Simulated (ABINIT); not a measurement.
# GeS (Cmcm) in ABINIT: band structure with LDA

Aim: the band structure of GeS with LDA.

Everything below comes from runs of ABINIT 10.8.3 (patched build). Logs are shortened: lines on timing, memory, paths and dates and some standing lists are left out, and cuts for length are marked. The log counts tension as positive stress, the text compression.

**1. Starting point**

The structure is orthorhombic, space group Cmcm (No. 63). Conventional cell: a = 3.868 Å, b = 11.058 Å, c = 3.862 Å, α = 90.00°, β = 90.00°, γ = 90.00°. Around Ge (site symmetry m2m) lie 1 S at 2.35 Å. S (site symmetry m2m) has 1 Ge at 2.35 Å as nearest neighbours.

Measurements of this composition are mostly on another form, of space group No. 62.

**2. Band structure, LDA**

Contents of run.abi:

```
# Datasets: ground state, then fixed potential
ndtset 2

# Pseudopotentials
pp_dirpath "./"
pseudos "Ge.LDA_PW-JTH.xml, S.LDA_PW-JTH.xml"

# Structure
acell 3*1.0
rprim
     3.6549551153   -10.4482916312     0.0000000000
     3.6549551153    10.4482916312     0.0000000000
     0.0000000000     0.0000000000     7.2976512035
ntypat 2
znucl 32 16
natom 4
typat 1 1 2 2
xred
     0.1383001500     0.8616998500     0.2500000000
     0.8616998500     0.1383001500     0.7500000000
     0.3509032800     0.6490967200     0.2500000000
     0.6490967200     0.3509032800     0.7500000000
chkprim 0
chksymtnons 0
tolsym 1.0e-6

# Plane-wave basis
ecut 22.0
pawecutdg 44.0

# Exchange and correlation
ixc 7

# Bands and occupations
occopt 3
tsmear 0.00183747

# SCF cycle
nstep 100

# Output
iomode 3
prtwf 0
prteig 0
prtebands 0
prtden1 1

# Dataset 1
kptopt1 1
ngkpt1 7 7 7
nshiftk1 1
shiftk1 0.0 0.0 0.0
nband1 24
tolvrs1 1.0e-9

# Dataset 2: bands along G-X-S-R-A-Z-G-Y-X1-A1-T-Y
iscf2 -2
getden2 1
nband2 30
nbdbuf2 4
tolwfr2 1.0e-11
kptopt2 -11
ndivsm2 5
prteig2 1
kptbounds2
     0.0000000000     0.0000000000     0.0000000000
     0.2805923988     0.2805923988     0.0000000000
     0.0000000000     0.5000000000     0.0000000000
     0.0000000000     0.5000000000     0.5000000000
     0.2805923988     0.2805923988     0.5000000000
     0.0000000000     0.0000000000     0.5000000000
     0.0000000000     0.0000000000     0.0000000000
    -0.5000000000     0.5000000000     0.0000000000
    -0.2805923988     0.7194076012     0.0000000000
    -0.2805923988     0.7194076012     0.5000000000
    -0.5000000000     0.5000000000     0.5000000000
    -0.5000000000     0.5000000000     0.0000000000
```

Potentials or basis: JTH PAW LDA v2.0.

Run with:

```console
> abinit run.abi > log 2>&1
```

run.abo:

```text
.Version 10.8.3 of ABINIT
 DATASET    1 : space group Cm c m (# 63); Bravais oC (1-face-center ortho.)
================================================================================
 Values of the parameters that define the memory need for DATASET  1.
     intxc =       0    ionmov =       0      iscf =      17    lmnmax =      18
     lnmax =       6     mgfft =      48  mpssoang =       3    mqgrid =    3001
     natom =       4  nloc_mem =       2    nspden =       1   nspinor =       1
    nsppol =       1      nsym =       8    n1xccc =       1    ntypat =       2
    occopt =       3   xclevel =       1
       mpw =        2764          nfft =       73728          nkpt =          64
 PAW method is used; the additional fine FFT grid is defined by:
   mgfftf=        72    nfftf =    233280
================================================================================
================================================================================

 DATASET    2 : space group Cm c m (# 63); Bravais oC (1-face-center ortho.)
================================================================================
 Values of the parameters that define the memory need for DATASET  2.
     intxc =       0    ionmov =       0      iscf =      -2    lmnmax =      18
     lnmax =       6     mgfft =      48  mpssoang =       3    mqgrid =    3001
     natom =       4  nloc_mem =       2    nspden =       1   nspinor =       1
    nsppol =       1      nsym =       8    n1xccc =       1    ntypat =       2
    occopt =       3   xclevel =       1
       mpw =        2770          nfft =       73728          nkpt =         130
 PAW method is used; the additional fine FFT grid is defined by:
   mgfftf=        72    nfftf =    233280
================================================================================
================================================================================

--------------------------------------------------------------------------------
------------- Echo of variables that govern the present computation ------------
--------------------------------------------------------------------------------
 -outvars: echo values of preprocessed input variables --------
            acell      1.0000000000E+00  1.0000000000E+00  1.0000000000E+00 Bohr
              amu      7.26100000E+01  3.20660000E+01
          chkprim           0
      chksymtnons           0
             ecut      2.20000000E+01 Hartree
           getden1          0
           getden2          1
             iscf1         17
             iscf2         -2
                       outvar_i_n : Printing only first  50 k-points.
              ixc           7
           jdtset        1    2
                       outvar_i_n : Printing only first  50 k-points.
           kptopt1          1
[... 1661 lines left out ...]

 cartesian coordinates (angstrom) at end:
    1      1.93411895257798     3.99967536454086     0.96543767684780
    2      1.93411895257798    -3.99967536454086     2.89631303054340
    3      1.93411895257798     1.64871087980226     0.96543767684780
    4      1.93411895257798    -1.64871087980226     2.89631303054340
 length scales=  1.000000000000  1.000000000000  1.000000000000 bohr
              =  0.529177210544  0.529177210544  0.529177210544 angstroms
 Eigenvalues (hartree) for nkpt= 130  k points:
 kpt#   1, nband= 30, wtk=  1.00000, kpt=  0.0000  0.0000  0.0000 (reduced coord)
  -0.67464   -0.67455   -0.67450   -0.67441   -0.67306   -0.67269   -0.67256   -0.67252
  -0.67227   -0.67209   -0.30649   -0.21644   -0.03845    0.02285    0.04664    0.08427
   0.09299    0.14595    0.16337    0.21097    0.36263    0.38847    0.40449    0.41528
   0.41711    0.44064    0.44816    0.47890    0.48586    0.54691
 kpt#   2, nband= 30, wtk=  1.00000, kpt=  0.0187  0.0187  0.0000 (reduced coord)
  -0.67463   -0.67455   -0.67450   -0.67441   -0.67306   -0.67269   -0.67256   -0.67252
  -0.67227   -0.67209   -0.30612   -0.21638   -0.03954    0.02304    0.04429    0.08471
   0.09388    0.14829    0.16365    0.21076    0.36424    0.38326    0.40134    0.41686
   0.41867    0.43790    0.44697    0.47954    0.48606    0.54778
 kpt#   3, nband= 30, wtk=  1.00000, kpt=  0.0374  0.0374  0.0000 (reduced coord)
  -0.67462   -0.67456   -0.67449   -0.67442   -0.67304   -0.67269   -0.67256   -0.67252
  -0.67227   -0.67210   -0.30500   -0.21623   -0.04263    0.02325    0.03828    0.08604
   0.09644    0.15465    0.16448    0.21012    0.36891    0.37188    0.39282    0.41589
   0.42440    0.43018    0.44397    0.48152    0.48688    0.54340
 kpt#   4, nband= 30, wtk=  1.00000, kpt=  0.0561  0.0561  0.0000 (reduced coord)
  -0.67461   -0.67457   -0.67448   -0.67443   -0.67303   -0.67268   -0.67256   -0.67252
[... 619 lines left out ...]
  -0.67464   -0.67459   -0.67448   -0.67439   -0.67309   -0.67260   -0.67251   -0.67244
  -0.67236   -0.67219   -0.29684   -0.23238   -0.06364    0.03154    0.08505    0.09610
   0.12282    0.15872    0.16316    0.20795    0.24918    0.36543    0.37047    0.38618
   0.42790    0.44858    0.45889    0.48617    0.49702    0.56083
 kpt# 129, nband= 30, wtk=  1.00000, kpt= -0.5000  0.5000  0.0357 (reduced coord)
  -0.67465   -0.67458   -0.67449   -0.67438   -0.67309   -0.67261   -0.67250   -0.67244
  -0.67236   -0.67218   -0.29783   -0.23284   -0.06106    0.03660    0.08383    0.09445
   0.12579    0.15042    0.16243    0.20815    0.24822    0.36628    0.37545    0.39437
   0.42285    0.45484    0.46250    0.48571    0.49789    0.54982
 kpt# 130, nband= 30, wtk=  1.00000, kpt= -0.5000  0.5000  0.0000 (reduced coord)
  -0.67465   -0.67458   -0.67449   -0.67438   -0.67310   -0.67261   -0.67250   -0.67244
  -0.67236   -0.67218   -0.29816   -0.23299   -0.06017    0.03836    0.08343    0.09389
   0.12763    0.14673    0.16218    0.20821    0.24790    0.36484    0.37955    0.39738
   0.42037    0.45697    0.46378    0.48569    0.49823    0.54591

== END DATASET(S) ==============================================================
================================================================================

 -outvars: echo values of variables after computation  --------
            acell      1.0000000000E+00  1.0000000000E+00  1.0000000000E+00 Bohr
           etotal1    -2.1241398867E+02
            fcart1    -2.1879290197E-19  5.2455059342E-04  1.8571080993E-21
                      -1.7603092301E-19 -5.2455059342E-04 -1.8571080993E-21
                       4.3125946398E-20 -2.0981299493E-03 -0.0000000000E+00
                       3.5169787858E-19  2.0981299493E-03 -0.0000000000E+00
            rprim      3.6549551153E+00 -1.0448291631E+01  0.0000000000E+00
                       3.6549551153E+00  1.0448291631E+01  0.0000000000E+00
                       0.0000000000E+00  0.0000000000E+00  7.2976512035E+00
           strten1     1.4289397227E-04  9.2402763724E-05  1.3968035903E-04
                       0.0000000000E+00  0.0000000000E+00  0.0000000000E+00
           xangst      1.9341189526E+00  3.9996753645E+00  9.6543767685E-01
                       1.9341189526E+00 -3.9996753645E+00  2.8963130305E+00
                       1.9341189526E+00  1.6487108798E+00  9.6543767685E-01
                       1.9341189526E+00 -1.6487108798E+00  2.8963130305E+00
             xred      1.3830015000E-01  8.6169985000E-01  2.5000000000E-01
                       8.6169985000E-01  1.3830015000E-01  7.5000000000E-01
                       3.5090328000E-01  6.4909672000E-01  2.5000000000E-01
                       6.4909672000E-01  3.5090328000E-01  7.5000000000E-01
 Calculation completed.
```

Run time: 4.2 min. Hardware: 1 thread of AMD EPYC 9R45 (Zen 5), shared host; peak memory 0.29 GiB.

Results:

| Property | Result |
| --- | --- |
| Free energy | -5780.0791 eV |
| Pressure | -3.7 GPa |
| Largest force | 0.108 eV/Å |
| Band gap on the k mesh | 0.71 eV, indirect (least direct gap 1.29 eV) |
| Band gap along the path | 0.42 eV, indirect (least direct gap 0.94 eV) |
| Valence electrons inside the program's atomic spheres | Ge 12.12; S 3.54 |

Forces in eV/Å, atoms in the order of the input:
```
Ge   0.000  0.027  0.000
Ge   0.000 -0.027  0.000
S    0.000 -0.108  0.000
S    0.000  0.108  0.000
```

Levels at the corners of the path, in eV from the valence-band top:
| point | band 17 | band 18 | band 19 | band 20 | band 21 | band 22 | band 23 | band 24 |
| --- | --- | --- | --- | --- | --- | --- | --- | --- |
| Γ | -3.80 | -2.36 | -1.88 | -0.59 | 3.54 | 4.24 | 4.68 | 4.97 |
| X | -2.33 | -1.99 | -1.18 | -0.28 | 1.13 | 1.16 | 1.88 | 2.39 |
| S | -2.22 | -2.03 | -0.86 | -0.57 | 1.42 | 1.54 | 1.67 | 1.99 |
| R | -4.15 | -4.15 | -2.14 | -2.14 | 3.11 | 3.11 | 5.21 | 5.21 |
| A | -3.74 | -3.74 | -2.18 | -2.18 | 3.25 | 3.25 | 5.13 | 5.13 |
| Z | -2.09 | -2.09 | -0.61 | -0.61 | 1.25 | 1.25 | 1.50 | 1.50 |
| Γ | -3.80 | -2.36 | -1.88 | -0.59 | 3.54 | 4.24 | 4.68 | 4.97 |
| Y | -2.86 | -2.34 | -1.91 | -0.66 | 0.42 | 3.60 | 4.00 | 4.49 |
| X1 | -2.33 | -1.99 | -1.18 | -0.28 | 1.13 | 1.16 | 1.88 | 2.39 |
| A1 | -3.74 | -3.74 | -2.18 | -2.18 | 3.25 | 3.25 | 5.13 | 5.13 |
| T | -2.21 | -2.21 | -0.89 | -0.89 | 1.87 | 1.87 | 1.94 | 1.94 |
| Y | -2.86 | -2.34 | -1.91 | -0.66 | 0.42 | 3.60 | 4.00 | 4.49 |

Caveat: the mesh misses the band edges, which the band path finds closer together.
